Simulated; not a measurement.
# B2W: LAPW beside PAW

Does the method matter for B2W? The same cell, functional and mesh are run with LAPW, all electrons, PAW with frozen cores and all-electron PAW on datasets made for the crystal.

Program: an electronic-structure code. Level of theory: DFT PBE, scalar-relativistic. These are calculated values, not measurements.

## (1) The starting structure

Symmetry: P6/mmm, No. 191, hexagonal system. Conventional cell: a = 3.020 Å, b = 3.020 Å, c = 3.050 Å, α = 90.00°, β = 90.00°, γ = 120.00°. B (site symmetry -6m2) is surrounded by 3 B at 1.74 Å and 6 W at 2.32 Å. Around W (site symmetry 6/mmm) lie 12 B at 2.32 Å.

Coordinates:

```
CELL_PARAMETERS angstrom
3.02000 0.00000 0.00000
-1.51000 2.61540 0.00000
0.00000 0.00000 3.05000
ATOMIC_POSITIONS crystal
B 0.33333 0.66667 0.50000
B 0.66667 0.33333 0.50000
W 0.00000 0.00000 0.00000
```

The cell comes from a crystallographic database entry that wasn't checked; take it as a given geometry, which may be far from equilibrium.

Atoms are numbered in the order of the input: B1, B2, W3.

## (2) LAPW, all electrons

Contents of input.yaml:

```yaml
crystal:
  lattice:
    - [3.0200014205, 0.0, 0.0]
    - [-1.5100007103, 2.6153979496, 0.0]
    - [0.0, 0.0, 3.05]
  atoms:
    - { symbol: B, position: [0.3333333333, 0.6666666667, 0.5] }
    - { symbol: B, position: [0.6666666667, 0.3333333333, 0.5] }
    - { symbol: W, position: [0.0, 0.0, 0.0] }
kpoints:
  mp_grid: { grid: [14, 14, 12] }
  band_path:
    path:
      - [0.0, 0.0, 0.0]
      - [0.5, 0.0, 0.0]
      - [0.3333333333, 0.3333333333, 0.0]
      - [0.0, 0.0, 0.0]
      - [0.0, 0.0, 0.5]
      - [0.5, 0.0, 0.5]
      - [0.3333333333, 0.3333333333, 0.5]
      - [0.0, 0.0, 0.5]
      - [0.5, 0.0, 0.5]
    npoints: 8
scf:
  occupations: { method: fermi_dirac, width: 0.05 }
hamiltonian:
  xc: pbe
  pseudopotentials: { kind: all_electron, lapw: { basis_error: 0.001 } }
output:
  forces: true
  stress: true
  eigenvalues: true
  populations: true
  dos: { projected: true, de: 0.2, e_range: [-14, 8] }
```

What it wrote:

```text
B: projections on atomic orbitals take those of the free atom 1s2 2s2 2p1, of charge +0.00 (hamiltonian.pseudopotentials.projection_atoms)
W: projections on atomic orbitals take those of the free atom 1s2 2s2 2p6 3s2 3p6 3d10 4s2 4p6 4d10 4f14 5s2 5p6 5d4 6s2, of charge +0.00 (hamiltonian.pseudopotentials.projection_atoms)
LAPW: plane waves up to 9.077 Å⁻¹, error target 1.0e-3 eV per atom; small_component_spin mean_spin; B in spheres of 0.872 Å, 5 of its electrons in bands, Dirac shells []; W in spheres of 1.325 Å, 44 of its electrons in bands, Dirac shells []
Engine: dft
Pseudopotentials: kind: all_electron
Pseudopotential: B, LAPW, valence charge 5, Koelling and Harmon's equation, gaussian nucleus
Pseudopotential: W, LAPW, valence charge 44, Koelling and Harmon's equation, gaussian nucleus
Functional definition: PBE
  parameter kappa = 0.804
  parameter beta = 0.06672455060314922
  exchange = pbe_x(kappa = kappa, mu = beta*pi^2/3)
  correlation = pbe_c(beta = beta)
Crystal: 3 atoms, lattice volume = 24.090 Å³
Basis set: ecut = 313.94355405191874 eV, 315 PW (Γ), exchange–correlation at level 2
Bands: 33, of which v1, the nominal top of the filled ones, is band 27 counted from 1 (26 counted from 0)
Symmetry: 24 space group operations
Space group: P6/mmm (ITA 191), of the structure as read, at distance tolerance 2.9e-5 Å
k-points: 168 of 2352
Non-local potential: B, projectors of the file, none
Non-local potential: W, projectors of the file, none
Initial density: superposition of atomic densities (chi_scale 0.1, normalization cell, long waves kept (reshape's long-wave potential 0.00 eV rms))
Initial wavefunctions: plane waves of lowest kinetic energy (no species holds an atomic orbital)
Functional: x = pbe(κ = 0.804, μ = 0.2195149727645171), c = pbe(β = 0.06672455060314922)
iter 1 solved again at ethr=7.98e-3 eV; its pass at ethr=1.00e-1 eV (dr2=4.31e0 eV) is discarded
SCF iter   1: F=—  HF=-440556.167646 eV  |F-HF|=—  |Δ(HF+E_count)|=         —  Δρ=1.04e-1  dr2=4.31e0  ethr=7.98e-3  ⟨swp⟩=2.0  Hψ=35348  notcnv=0
preconditioner: auto → none  [metal: Δε(μ)=0.007 eV  Ē_g=26.643 eV  σ=0.050 eV  W_gap=0.04  n_scr=8 (ndim 8)  ℏωp=42.8 eV  f_vac=0.000  D(μ)=0.94/eV (n_scr^D=8)  sad-step TF]
SCF iter   2: F=—  HF=-440554.680130 eV  |F-HF|=—  |Δ(HF+E_count)|=    1.49e0  Δρ=3.53e-2  dr2=5.01e-1  ethr=7.98e-3  ⟨swp⟩=2.9  Hψ=15486  notcnv=0
iter 3 solved again at ethr=1.60e-5 eV; its pass at ethr=9.27e-4 eV (dr2=8.66e-3 eV) is discarded
SCF iter   3: F=—  HF=-440554.521497 eV  |F-HF|=—  |Δ(HF+E_count)|=   1.59e-1  Δρ=8.43e-3  dr2=8.67e-3  ethr=1.60e-5  ⟨swp⟩=2.0  Hψ=29004  notcnv=0
SCF iter   4: F=—  HF=-440554.511360 eV  |F-HF|=—  |Δ(HF+E_count)|=         —  Δρ=3.58e-3  dr2=1.30e-3  ethr=1.60e-5  ⟨swp⟩=2.0  Hψ=15684  notcnv=0
the basis was enlarged: its passes take 183.9 KiB over the memory plan, 1 of 1 planned eigensolver slots
SCF iter   5: F=—  HF=-440554.506992 eV  |F-HF|=—  |Δ(HF+E_count)|=   4.37e-3  Δρ=1.20e-3  dr2=1.58e-4  ethr=2.41e-6  ⟨swp⟩=2.1  Hψ=15697  notcnv=0
SCF iter   6: F=—  HF=-440554.506977 eV  |F-HF|=—  |Δ(HF+E_count)|=   1.47e-5  Δρ=1.97e-4  dr2=1.15e-5  ethr=2.92e-7  ⟨swp⟩=2.0  Hψ=15683  notcnv=0
SCF iter   7: F=—  HF=-440554.506975 eV  |F-HF|=—  |Δ(HF+E_count)|=   1.71e-6  Δρ=2.69e-5  dr2=8.82e-8  ethr=2.14e-8  ⟨swp⟩=3.0  Hψ=16195  notcnv=0
SCF iter   8: F=-440554.506975 eV  HF=-440554.506975 eV  |F-HF|=2.27e-9  |Δ(HF+E_count)|=   1.20e-7  Δρ=7.43e-6  dr2=9.05e-9  ethr=1.63e-10  ⟨swp⟩=3.0  Hψ=16380  notcnv=0
SCF 1 converged in 8 iterations: F = -440554.506975 eV  dr2 = 9.05e-9
NSCF: frozen V_eff on 65 k-points
SCF converged after 8 iterations
Free energy (F): -440554.506975 eV
Harris-Foulkes:  -440554.506975 eV  (|F-HF|=2.27e-9)
Internal energy: -440554.495755 eV  (E = F + TS)
E sigma→0 (E₀):  -440554.501365 eV
Entropy (-TS):   -0.011220 eV (-3.740 meV/atom)
Fermi energy:    27.397967 eV
--- Per-component energies (eV) ---
  E_band       = -4958.533569
  E_kinetic    = 493244.635106
  E_xc         = -9061.764935
  E_electrostatic = -924737.365926  (all electrons and nuclei)
  E_smearing   = -0.011220  (= −TS)
  E_closure    = 0.000000  (closes the sum)
  E_atoms      = -440529.762747  (free atoms, spherical and without spin; not in F)
  Σ components = -440554.506975   (vs F -440554.506975, Δ=0.00e0)
  Basis errors (estimates in eV, not in F): energy 3.8e-4 per atom: plane waves 3.4e-4 (1.8e-4 summed), levels above the bands 2.7e-59, relativity 2.8e-8, radial functions 4.0e-5, core shells 7.3e-8; eigenvalues (radial functions only) 3.2e-6; not estimated: angular momenta, meshes, grids; target (lapw.basis_error) 1.0e-3; muffin-tin radii B 0.872 Å, W 1.325 Å
--- Forces (eV/Å), atoms counted from 1 ---
  atom   1  B     -0.00000000    -0.00000000     0.00000000
  atom   2  B     -0.00000000     0.00000000     0.00000000
  atom   3  W     -0.00000000     0.00000000     0.00000000
  max |Σ_I F_I| component: 4.63e-17 eV/Å
--- Stress (GPa, compression-positive) ---
       31.636057      -0.000000       0.000000
        0.000000      31.636057       0.000000
        0.000000       0.000000      49.248588
  P = ⅓ Tr σ = 37.5069 GPa (375.069 kbar)
--- Band table (eV; the first three rows and the last of 168) ---
  k-point 0: bands = ["-391.6566", "-391.6373", "-391.6373", "-206.7102", "-206.7042", "-206.7042", "-206.6897", "-206.6897", "-147.2657", "-147.2480", "-47.7355", "-12.1108", "-11.8499", "-11.8499", "-1.8969", "-1.8948", "-1.8948", "-1.8882", "-1.8882", "-1.8821", "-1.8506", "10.6009", "21.0918", "21.0918", "21.1981", "23.6390", "27.7813", "27.7813", "30.7450", "30.7450", "30.8605", "30.8605", "31.0751"]
  k-point 1: bands = ["-391.6566", "-391.6373", "-391.6373", "-206.7102", "-206.7042", "-206.7042", "-206.6897", "-206.6897", "-147.2657", "-147.2480", "-47.7344", "-12.1407", "-11.8472", "-11.8472", "-1.8979", "-1.8941", "-1.8941", "-1.8885", "-1.8885", "-1.8821", "-1.8506", "10.7461", "20.8417", "21.1912", "21.1912", "23.9159", "27.1227", "27.1227", "30.3942", "30.3942", "31.0474", "31.7372", "31.7372"]
  k-point 2: bands = ["-391.6566", "-391.6373", "-391.6373", "-206.7102", "-206.7042", "-206.7042", "-206.6897", "-206.6897", "-147.2657", "-147.2480", "-47.7312", "-12.2217", "-11.8399", "-11.8399", "-1.9006", "-1.8923", "-1.8923", "-1.8893", "-1.8893", "-1.8821", "-1.8506", "11.1676", "19.9801", "21.4883", "21.4883", "24.6034", "26.0193", "26.0193", "29.4828", "29.4828", "30.9728", "33.4836", "33.4836"]
  k-point 167: bands = ["-391.6566", "-391.6373", "-391.6373", "-206.7102", "-206.7042", "-206.7042", "-206.6897", "-206.6897", "-147.2576", "-147.2561", "-47.6776", "-12.4011", "-12.2562", "-12.1676", "-1.9012", "-1.8931", "-1.8916", "-1.8884", "-1.8862", "-1.8750", "-1.8610", "15.1575", "15.8376", "19.9363", "20.9573", "21.3361", "29.2284", "31.0421", "31.6930", "31.9769", "32.7281", "32.9438", "36.0836"]
--- Löwdin populations: 3 sites ---
  site symbol       q [e]
     0      B      5.3502
     1      B      5.3502
     2      W     73.2365
  spilling = 0.000752 (of n_electrons = 84.000000)
```

It took 43 s on 1 thread, shared host.

Result: pressure 37.51 GPa; no gap.

Levels at the path's labelled points, in eV from the Fermi level:

```csv
point,band 24,band 25,band 26,band 27,band 28,band 29,band 30
Γ,-6.31,-6.20,-3.76,0.38,0.38,3.35,3.35
M,-6.45,-6.41,-5.54,-0.64,1.43,1.47,2.31
K,-10.80,-4.92,-4.92,-0.99,-0.99,-0.53,7.74
Γ,-6.31,-6.20,-3.76,0.38,0.38,3.35,3.35
A,-3.72,-3.72,-3.00,-3.00,-2.70,-2.70,0.79
L,-8.20,-8.05,-5.11,2.07,2.12,3.19,5.18
H,-7.45,-6.22,-6.22,1.78,3.57,4.92,4.92
A,-3.72,-3.72,-3.00,-3.00,-2.70,-2.70,0.79
L,-8.20,-8.05,-5.11,2.07,2.12,3.19,5.18
```

States per cell, counted by energy window (eV from the Fermi level, on a grid of 0.20 eV):

```csv
from,to,total,W 5d,B 2p,B 2s
-10,-9,0.74,0.19,0.39,0.11
-9,-8,0.73,0.21,0.42,0.06
-8,-7,1.20,0.38,0.72,0.05
-7,-6,1.71,0.71,0.91,0.03
-6,-5,1.78,0.84,0.88,0.02
-5,-4,0.69,0.45,0.23,0.00
-4,-3,0.28,0.20,0.07,0.00
-3,-2,0.34,0.26,0.07,0.00
-2,-1,0.58,0.44,0.13,0.00
-1,0,0.93,0.64,0.24,0.03
0,1,1.19,0.79,0.30,0.05
1,2,1.61,1.19,0.32,0.06
2,3,1.38,0.87,0.38,0.08
3,4,1.12,0.51,0.31,0.18
4,5,0.81,0.27,0.27,0.12
```

## (3) PAW with frozen cores

input.yaml, as its differences from that of step 2:

```diff
@@ -27,3 +27,3 @@
   xc: pbe
-  pseudopotentials: { kind: all_electron, lapw: { basis_error: 0.001 } }
+  pseudopotentials: { kind: paw }
 output:
@@ -32,3 +32,5 @@
   eigenvalues: true
+  efg: { contact_densities: true }
   populations: true
+  bader: true
   dos: { projected: true, de: 0.2, e_range: [-14, 8] }
```

What it wrote:

```text
W: output.efg is read without spin–orbit coupling, which moves field gradients at and beside such atoms by some per cent and up to a factor of two; PAW files take it under magnetization.noncollinear and magnetization.spin_orbit
[... 1 set-up line as earlier in the session ...]
Pseudopotentials: kind: paw
Pseudopotential: B, paw, valence charge 3, recommended cutoff 420 eV (normal)
Pseudopotential: W, paw, valence charge 14, recommended cutoff 420 eV (normal)
[... 5 set-up lines as earlier in the session ...]
Crystal: 3 atoms, lattice volume = 24.090 Å³
Basis set: ecut = 420 eV, 467 PW (Γ), exchange–correlation on 48×48×48 points (8 copies of the dense FFT grid, shifted against one another)
Bands: 14, of which v1, the nominal top of the filled ones, is band 10 counted from 1 (9 counted from 0)
[... 2 set-up lines as earlier in the session ...]
k-points: 168 of 2352
Non-local potential: B, projectors of the file, l = 0: 2, l = 1: 2, l = 2: 1
Non-local potential: W, projectors of the file, l = 0: 3, l = 1: 2, l = 2: 2, l = 3: 1
PAW form: soft (Blöchl's): semilocal exchange-correlation on the pseudo side does not see the compensation charge
PAW one-centre angular grid: B, 110 points (default); XC on 64 Gauss nodes
PAW one-centre angular grid: W, 590 points (default); XC on 64 Gauss nodes
Initial density: superposition of atomic densities (neutral atoms: chi_scale 0, normalization atom), corrected by the library's trained network
Initial wavefunctions: pseudopotential atomic-orbital guess
[... 1 set-up line as earlier in the session ...]
SCF iter   1: F=—  HF=-10696.559103 eV  |F-HF|=—  |Δ(HF+E_count)|=         —  Δρ=3.48e-3  dr2=2.40e-3  ethr=1.77e-3  ⟨swp⟩=5.8  Hψ=13327  notcnv=0
preconditioner: auto → none  [metal: Δε(μ)=0.009 eV  Ē_g=10.449 eV  σ=0.050 eV  W_gap=0.05  n_scr=8 (ndim 8)  ℏωp=26.2 eV  f_vac=0.000  D(μ)=1.39/eV (n_scr^D=20)  sad-step TF]
SCF iter   2: F=—  HF=-10696.559214 eV  |F-HF|=—  |Δ(HF+E_count)|=   1.11e-4  Δρ=2.22e-3  dr2=1.19e-3  ethr=1.20e-5  ⟨swp⟩=1.2  Hψ=3877  notcnv=0
SCF iter   3: F=—  HF=-10696.559049 eV  |F-HF|=—  |Δ(HF+E_count)|=   1.65e-4  Δρ=2.54e-4  dr2=3.41e-6  ethr=5.95e-6  ⟨swp⟩=2.3  Hψ=3180  notcnv=0
SCF iter   4: F=—  HF=-10696.559055 eV  |F-HF|=—  |Δ(HF+E_count)|=   5.31e-6  Δρ=4.56e-5  dr2=5.47e-7  ethr=1.71e-8  ⟨swp⟩=2.0  Hψ=3943  notcnv=0
iter 5 did not close the SCF: its close was put off for the readings that it lacked (scf_convergence_deferred on its scf_iter line)
SCF iter   5: F=-10696.559055 eV  HF=-10696.559055 eV  |F-HF|=2.44e-9  |Δ(HF+E_count)|=   2.17e-7  Δρ=1.06e-5  dr2=1.09e-8  ethr=2.74e-9  ⟨swp⟩=2.6  Hψ=3876  notcnv=0
SCF iter   6: F=-10696.559055 eV  HF=-10696.559055 eV  |F-HF|=2.71e-10  |Δ(HF+E_count)|=   5.63e-9  Δρ=1.44e-6  dr2=4.17e-10  ethr=5.46e-11  ⟨swp⟩=2.0  Hψ=7889  notcnv=0
SCF 1 converged in 6 iterations: F = -10696.559055 eV  dr2 = 4.17e-10
NSCF: frozen V_eff on 65 k-points
SCF converged after 6 iterations
Free energy (F): -10696.559055 eV
Harris-Foulkes:  -10696.559055 eV  (|F-HF|=2.71e-10)
Internal energy: -10696.547842 eV  (E = F + TS)
E sigma→0 (E₀):  -10696.553448 eV
Entropy (-TS):   -0.011213 eV (-3.738 meV/atom)
Fermi energy:    22.911851 eV
--- Per-component energies (eV) ---
  E_band       = -15.783519
  E_kinetic    = 566.427688
  E_local      = -628.145979  (includes V_loc(G=0)·N_el)
  E_nonlocal   = 23.072443
  E_hartree    = 238.900154
  E_xc         = -337.241085
  E_vxc        = -323.086807  (∫ρ·V_xc dr)
  E_paw        = -8720.853240  (= ΣΔE_a)
  E_vpaw       = -131.851560  (= ΣTr[D̂ρ^β])
  E_aug_tail   = -0.000066  (compensation charges beyond the density's cutoff)
  E_ewald      = -1838.707756
  E_smearing   = -0.011213  (= −TS)
  E_closure    = 0.000000  (closes the sum)
  Σ components = -10696.559055   (vs F -10696.559055, Δ=0.00e0)
--- Forces (eV/Å), atoms counted from 1 ---
  atom   1  B     -0.00000000    -0.00000000     0.00000000
  atom   2  B      0.00000000     0.00000000     0.00000000
  atom   3  W     -0.00000000     0.00000000     0.00000000
  max |Σ_I F_I| component: 3.70e-17 eV/Å
--- Stress (GPa, compression-positive) ---
       31.687172      -0.000000       0.000000
       -0.000000      31.687172       0.000000
        0.000000       0.000000      49.363371
  P = ⅓ Tr σ = 37.5792 GPa (375.792 kbar)
--- PAW observables at the nuclei: V_zz in 10²¹ V/m², potentials from the cell's mean, atoms counted from 1 ---
  atom   1  B  V_zz =    +0.055382   η = 0.0000   by run symmetry: allowed
            electrostatic potential = -341.656934 V   contact ρ = 485.786339 e/Å³
  atom   2  B  V_zz =    +0.055382   η = 0.0000   by run symmetry: allowed
            electrostatic potential = -341.656934 V   contact ρ = 485.786339 e/Å³
  atom   3  W  V_zz =    +3.006805   η = 0.0000   by run symmetry: allowed
            electrostatic potential = -14818.987051 V   contact ρ = 8821924.167989 e/Å³
--- Band table (eV; the first three rows and the last of 168) ---
  k-point 0: bands = ["-52.1938", "-16.5733", "-16.3083", "-16.3083", "6.1131", "16.6062", "16.6062", "16.7095", "19.1499", "23.2954", "23.2954", "26.2613", "26.2613", "26.3752"]
  k-point 1: bands = ["-52.1926", "-16.6034", "-16.3056", "-16.3056", "6.2583", "16.3533", "16.7056", "16.7056", "19.4262", "22.6366", "22.6366", "25.9106", "25.9106", "26.5565"]
  k-point 2: bands = ["-52.1894", "-16.6847", "-16.2984", "-16.2984", "6.6799", "15.4922", "17.0022", "17.0022", "20.1136", "21.5330", "21.5330", "24.9985", "24.9985", "26.4820"]
  k-point 167: bands = ["-52.1355", "-16.8641", "-16.7159", "-16.6271", "10.6677", "11.3473", "15.4510", "16.4701", "16.8492", "24.7444", "26.5626", "27.2117", "27.4905", "28.2425"]
--- Löwdin populations: 3 sites ---
  site symbol       q [e]
     0      B      3.3548
     1      B      3.3548
     2      W     13.2248
  spilling = 0.003281 (of n_electrons = 20.000000)
--- Bader charges: 3 sites ---
  site symbol  charge [e]  shift [e]
     0      B     -0.5613     0.0005
     1      B     -0.5611     0.0005
     2      W      1.1224     0.0009
  estimated error of the sums over rays = 5.4e-4 e
```

Wall time 31 s (1 thread, shared host).

Result: pressure 37.58 GPa; no gap; Vzz B1 0.06 (η = 0.00), W3 3.01 (η = 0.00) (10²¹ V/m²).

```csv
atom,Bader charge (e),basin volume (Å³)
B1,-0.56,6.52
W3,+1.12,11.06
```

(Part 1 of 2 ends here.)

Hardware used for the timed runs behind this: one thread of Intel Xeon 6975P-C (Granite Rapids), where recorded. Some machines were shared with other jobs. The program was a development build.
